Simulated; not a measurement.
# GaSb (Imm2): notebook

One crystal, GaSb, is run at these levels: PBE; tasks: single point.

All numbers are computed with an electronic-structure code; they aren't measurements. Logs are shortened: lines on timing, memory, paths and dates and some standing lists are left out, and cuts for length are marked.

### 1 The cell of the first run

It takes space group Imm2 (No. 44, orthorhombic). The conventional cell has a = 4.283 Å, b = 4.369 Å, c = 6.118 Å, α = 90.00°, β = 90.00°, γ = 90.00°. Sb (site symmetry mm2) is surrounded by 4 Ga at 2.63 to 2.67 Å. Around Ga (site symmetry mm2) lie 4 Sb at 2.63 to 2.67 Å.

### 2 Single point, PBE (strained by +2 %)

Input file input.yaml:

```yaml
crystal:
  lattice:
    - [0.03059, 3.059, 3.059]
    - [3.059, 0.03059, 3.059]
    - [3.08959, 3.08959, 0.0]
  atoms:
    - { symbol: Sb, position: [0.75, 0.75, 0.75] }
    - { symbol: Ga, position: [0.0, 0.0, 0.0] }
hamiltonian:
  xc: pbe
  pseudopotentials: { kind: paw }
kpoints:
  mp_grid: { grid: [8, 8, 8] }
scf:
  occupations: { method: fermi_dirac, width: 0.05 }
output:
  forces: true
  stress: true
  eigenvalues: true
```

Potentials or basis: built-in PAW.

On the command line:

```console
dft run input.yaml --threads 2 --pin off --max-ram 5632MiB --backend cpu --events-out ev --progress --plain --runs-dir out
```

The log of the run:

```text
Warning: RAYON_NUM_THREADS=2 ignored (pool sized by the plan → 2); use --threads N
Engine: dft, x86_64-unknown-linux-gnu
Pseudopotentials: kind: paw
Pseudopotential: Sb, paw, valence charge 15, recommended cutoff 420 eV (normal), Sb.paw
Pseudopotential: Ga, paw, valence charge 13, recommended cutoff 420 eV (normal), Ga.paw
Functional definition: PBE
  parameter kappa = 0.804
  parameter beta = 0.06672455060314922
  exchange = pbe_x(kappa = kappa, mu = beta*pi^2/3)
  correlation = pbe_c(beta = beta)
Crystal: 2 atoms, lattice volume = 57.243 Å³
Basis set: ecut = 420 eV, 1119 PW (Γ), exchange–correlation on 60×60×60 points (8 copies of the dense FFT grid, shifted against one another)
Bands: 18, of which v1, the nominal top of the filled ones, is band 14 counted from 1 (13 counted from 0)
Symmetry: 4 space group operations
Space group: Imm2 (ITA 44), of the structure as read, at distance tolerance 3.9e-5 Å
k-points: 95 of 512 (time reversal used)
Non-local potential: Sb, projectors of the file, l = 0: 2, l = 1: 2, l = 2: 2, l = 3: 2
Non-local potential: Ga, projectors of the file, l = 0: 2, l = 1: 2, l = 2: 3, l = 3: 1
PAW form: soft (Blöchl's): semilocal exchange-correlation on the pseudo side does not see the compensation charge
PAW one-centre angular grid: Sb, 590 points (default); XC on 64 Gauss nodes
PAW one-centre angular grid: Ga, 590 points (default); XC on 64 Gauss nodes
Initial density: superposition of atomic densities (neutral atoms: chi_scale 0, normalization atom), corrected by the library's trained network
Initial wavefunctions: pseudopotential atomic-orbital guess
Functional: x = pbe(κ = 0.804, μ = 0.2195149727645171), c = pbe(β = 0.06672455060314922)
SCF iter   1: F=—  HF=-10267.811707 eV  |F-HF|=—  |Δ(HF+E_count)|=         —  Δρ=1.33e-3  dr2=1.60e-3  ethr=1.77e-3  ⟨swp⟩=6.1  Hψ=8674  notcnv=0
preconditioner: auto → none  [insulator: Δε(μ)=0.264 eV  Ē_g=14.585 eV  σ=0.050 eV  W_gap=0.51  n_scr=14 (ndim 8)  ℏωp=20.8 eV  f_vac=0.090  D(μ)=0.05/eV (n_scr^D=0)  ε∞_Penn≈3.0]
SCF iter   2: F=—  HF=-10267.810249 eV  |F-HF|=—  |Δ(HF+E_count)|=   1.46e-3  Δρ=6.37e-4  dr2=2.52e-4  ethr=5.70e-6  ⟨swp⟩=2.0  Hψ=3372  notcnv=0
SCF iter   3: F=—  HF=-10267.810251 eV  |F-HF|=—  |Δ(HF+E_count)|=   2.03e-6  Δρ=2.73e-4  dr2=4.18e-5  ethr=9.00e-7  ⟨swp⟩=2.0  Hψ=2566  notcnv=0
SCF iter   4: F=—  HF=-10267.810274 eV  |F-HF|=—  |Δ(HF+E_count)|=   2.28e-5  Δρ=8.83e-5  dr2=3.24e-6  ethr=1.49e-7  ⟨swp⟩=2.0  Hψ=2566  notcnv=0
SCF iter   5: F=—  HF=-10267.810281 eV  |F-HF|=—  |Δ(HF+E_count)|=   6.60e-6  Δρ=5.28e-5  dr2=1.17e-6  ethr=1.16e-8  ⟨swp⟩=2.0  Hψ=3044  notcnv=0
SCF iter   6: F=-10267.810280 eV  HF=-10267.810280 eV  |F-HF|=2.63e-8  |Δ(HF+E_count)|=   3.51e-7  Δρ=1.68e-5  dr2=7.19e-8  ethr=3.57e-10  ⟨swp⟩=4.5  Hψ=8508  notcnv=0
SCF 1 converged in 6 iterations: F = -10267.810280 eV  dr2 = 7.19e-8
SCF converged after 6 iterations
Free energy (F): -10267.810280 eV
Harris-Foulkes:  -10267.810280 eV  (|F-HF|=2.63e-8)
Internal energy: -10267.809834 eV  (E = F + TS)
E sigma→0 (E₀):  -10267.810057 eV
Entropy (-TS):   -0.000446 eV (-0.223 meV/atom)
Fermi energy:    7.783940 eV
--- Per-component energies (eV) ---
  E_band       = -260.883008
  E_kinetic    = 323.179592
  E_local      = -3913.981145  (includes V_loc(G=0)·N_el)
  E_nonlocal   = 787.169860
  E_hartree    = 1801.831600
  E_xc         = -207.433994
  E_vxc        = -154.116834  (∫ρ·V_xc dr)
  E_paw        = -6564.759730  (= ΣΔE_a)
  E_vpaw       = -906.814282  (= ΣTr[D̂ρ^β])
  E_aug_tail   = -0.000117  (compensation charges beyond the density's cutoff)
  E_ewald      = -2493.815900
  E_smearing   = -0.000446  (= −TS)
  E_closure    = -0.000000  (closes the sum)
  Σ components = -10267.810280   (vs F -10267.810280, Δ=0.00e0)
--- Forces (eV/Å), atoms counted from 1 ---
  atom   1  Sb     0.00000000    -0.00000000     0.15204118
  atom   2  Ga     0.00000000     0.00000000    -0.15203575
  max |Σ_I F_I| component: 5.43e-6 eV/Å
--- Stress (GPa, compression-positive) ---
        2.373864      -1.165250      -0.000000
       -1.165250       2.373864      -0.000000
       -0.000000      -0.000000       2.359441
  P = ⅓ Tr σ = 2.3691 GPa (23.691 kbar)
--- Band table (eV; the first three rows and the last of 95) ---
  k-point 0: bands = ["-21.0499", "-21.0487", "-21.0476", "-21.0294", "-21.0292", "-7.2904", "-7.2894", "-7.2882", "-7.2400", "-7.2398", "-3.7682", "7.6635", "7.6867", "7.7368", "7.7822", "10.3767", "10.5071", "10.6224"]
  k-point 1: bands = ["-21.0495", "-21.0484", "-21.0473", "-21.0293", "-21.0291", "-7.2930", "-7.2886", "-7.2870", "-7.2403", "-7.2400", "-3.6115", "5.6749", "7.4600", "7.4918", "8.7744", "10.7942", "10.9551", "11.0942"]
  k-point 2: bands = ["-21.0485", "-21.0480", "-21.0466", "-21.0291", "-21.0288", "-7.3027", "-7.2844", "-7.2829", "-7.2407", "-7.2403", "-3.1666", "3.6710", "7.0342", "7.0508", "8.5748", "11.3007", "11.4568", "12.9002"]
  k-point 94: bands = ["-21.0517", "-21.0441", "-21.0415", "-21.0311", "-21.0261", "-7.3357", "-7.2650", "-7.2615", "-7.2528", "-7.2370", "-1.3229", "0.9145", "5.0576", "5.2289", "8.6013", "9.0004", "16.4111", "16.4515"]
```

Run time: 2.6 s. Hardware: 2 threads of Intel Xeon 6975P-C (Granite Rapids), shared host; peak memory 0.44 GiB.

Results:

| Item | Value |
| --- | --- |
| Free energy | -10267.8103 eV |
| Pressure | 2.4 GPa |
| Largest force | 0.152 eV/Å |
| Band gap on the k mesh | none (metal or under the smearing width) |

Forces in eV/Å, atoms in the order of the input:
```
Sb   0.000  0.000  0.152
Ga   0.000  0.000 -0.152
```

Levels at points of the mesh, in eV from the Fermi level:
```csv
k point,band 10,band 11,band 12,band 13,band 14,band 15,band 16,band 17,band 18
"(0.00, 0.00, 0.00)",-15.02,-11.55,-0.12,-0.10,-0.05,0.00,2.59,2.72,2.84
"(0.00, 0.00, -0.50)",-15.02,-9.98,-6.41,-1.18,-1.18,0.40,3.65,3.79,6.45
"(0.00, -0.50, 0.00)",-15.02,-9.88,-6.45,-1.27,-1.26,0.27,3.59,3.73,6.37
"(0.00, -0.50, -0.50)",-15.02,-9.10,-6.87,-2.64,-2.64,0.84,1.19,8.62,8.63
"(-0.50, -0.50, 0.00)",-15.02,-9.11,-6.87,-2.73,-2.56,0.82,1.22,8.63,8.67
```

Spin-orbit coupling is left out, which matters for the levels of Sb.

### 3 Single point, PBE (strained by +4 %)

Changes to input.yaml since step 2:

```diff
@@ -2,5 +2,5 @@
   lattice:
-    - [0.03059, 3.059, 3.059]
-    - [3.059, 0.03059, 3.059]
-    - [3.08959, 3.08959, 0.0]
+    - [0.06118, 3.059, 3.059]
+    - [3.059, 0.06118, 3.059]
+    - [3.12018, 3.12018, 0.0]
   atoms:
@@ -19 +19,5 @@
   eigenvalues: true
+  write_density: true
+  write_potential: true
+  elf: true
+  volumetric_format: npy
```

Potentials or basis: built-in PAW.

On the command line:

```console
dft run input.yaml --threads 2 --pin off --max-ram 5632MiB --backend cpu --events-out ev --progress --plain --runs-dir out
```

The log of the run:

```text
Warning: RAYON_NUM_THREADS=2 ignored (pool sized by the plan → 2); use --threads N
[... 9 set-up lines as earlier in the session ...]
Crystal: 2 atoms, lattice volume = 57.226 Å³
Basis set: ecut = 420 eV, 1123 PW (Γ), exchange–correlation on 60×60×60 points (8 copies of the dense FFT grid, shifted against one another)
Bands: 18, of which v1, the nominal top of the filled ones, is band 14 counted from 1 (13 counted from 0)
[... 2 set-up lines as earlier in the session ...]
k-points: 95 of 512 (time reversal used)
[... 8 set-up lines as earlier in the session ...]
SCF iter   1: F=—  HF=-10267.798838 eV  |F-HF|=—  |Δ(HF+E_count)|=         —  Δρ=1.33e-3  dr2=1.57e-3  ethr=1.77e-3  ⟨swp⟩=6.1  Hψ=8676  notcnv=0
[... 10 lines left out ...]
SCF converged after 8 iterations
Free energy (F): -10267.797491 eV
Harris-Foulkes:  -10267.797491 eV  (|F-HF|=3.28e-9)
Internal energy: -10267.797071 eV  (E = F + TS)
E sigma→0 (E₀):  -10267.797281 eV
Entropy (-TS):   -0.000421 eV (-0.210 meV/atom)
Fermi energy:    7.803093 eV
--- Per-component energies (eV) ---
  E_band       = -260.829657
  E_kinetic    = 323.208456
  E_local      = -3914.654615  (includes V_loc(G=0)·N_el)
  E_nonlocal   = 787.162267
  E_hartree    = 1802.180103
  E_xc         = -207.449227
  E_vxc        = -154.135754  (∫ρ·V_xc dr)
  E_paw        = -6564.737944  (= ΣΔE_a)
  E_vpaw       = -906.774212  (= ΣTr[D̂ρ^β])
  E_aug_tail   = -0.000120  (compensation charges beyond the density's cutoff)
  E_ewald      = -2493.505989
  E_smearing   = -0.000421  (= −TS)
  E_closure    = 0.000000  (closes the sum)
  Σ components = -10267.797491   (vs F -10267.797491, Δ=0.00e0)
--- Forces (eV/Å), atoms counted from 1 ---
  atom   1  Sb    -0.00000000     0.00000000     0.30498959
  atom   2  Ga     0.00000000     0.00000000    -0.30499837
  max |Σ_I F_I| component: 8.78e-6 eV/Å
--- Stress (GPa, compression-positive) ---
        2.490078      -2.341250       0.000000
       -2.341250       2.490078      -0.000000
        0.000000      -0.000000       2.434551
  P = ⅓ Tr σ = 2.4716 GPa (24.716 kbar)
--- Band table (eV; the first three rows and the last of 95) ---
  k-point 0: bands = ["-21.0482", "-21.0457", "-21.0436", "-21.0265", "-21.0260", "-7.2912", "-7.2892", "-7.2868", "-7.2398", "-7.2391", "-3.7698", "7.5976", "7.6678", "7.7688", "7.8266", "10.2619", "10.5379", "10.7536"]
  k-point 1: bands = ["-21.0478", "-21.0455", "-21.0433", "-21.0264", "-21.0259", "-7.2924", "-7.2895", "-7.2858", "-7.2401", "-7.2393", "-3.6165", "5.6463", "7.4585", "7.5311", "8.8015", "10.7589", "11.0538", "11.0734"]
  k-point 2: bands = ["-21.0469", "-21.0451", "-21.0425", "-21.0263", "-21.0255", "-7.3017", "-7.2854", "-7.2820", "-7.2406", "-7.2394", "-3.1820", "3.6548", "7.0557", "7.0971", "8.6311", "11.2441", "11.5590", "12.8867"]
  k-point 94: bands = ["-21.0486", "-21.0426", "-21.0373", "-21.0282", "-21.0229", "-7.3355", "-7.2666", "-7.2595", "-7.2525", "-7.2363", "-1.3340", "0.9236", "4.9787", "5.3219", "8.5464", "9.0743", "16.4018", "16.4820"]
```

rho_z.tsv:

```text
# z_ang	rho[e/angstrom^3]
# format = dft-planar-average/11
# lattice	0.061180000	3.059000000	3.059000000
# lattice	3.059000000	0.061180000	3.059000000
# lattice	3.120180000	3.120180000	0.000000000
# sites	2
# site	51	4.680270000	4.680270000	4.588500000
# site	31	0.000000000	0.000000000	0.000000000
0.000000	1.224624e0
0.147087	1.058623e0
0.294173	7.367713e-1
0.441260	4.460786e-1
0.588347	2.673928e-1
0.735433	1.765765e-1
[... 22 lines left out ...]
4.118427	8.913506e-1
4.265514	1.129898e0
```

It took 4.2 s on 2 threads of Intel Xeon 6975P-C (Granite Rapids), shared host; peak memory 0.45 GiB.

Results:

```
Free energy            : -10267.7975 eV
Pressure               : 2.5 GPa
Largest force          : 0.305 eV/Å
Band gap on the k mesh : 0.06 eV, direct
```

Forces on the atoms (eV/Å):
```
Sb   0.000  0.000  0.305
Ga   0.000  0.000 -0.305
```

Caveat: spin-orbit coupling is left out, which moves the levels of the heavy elements. A k mesh can miss the band edges.
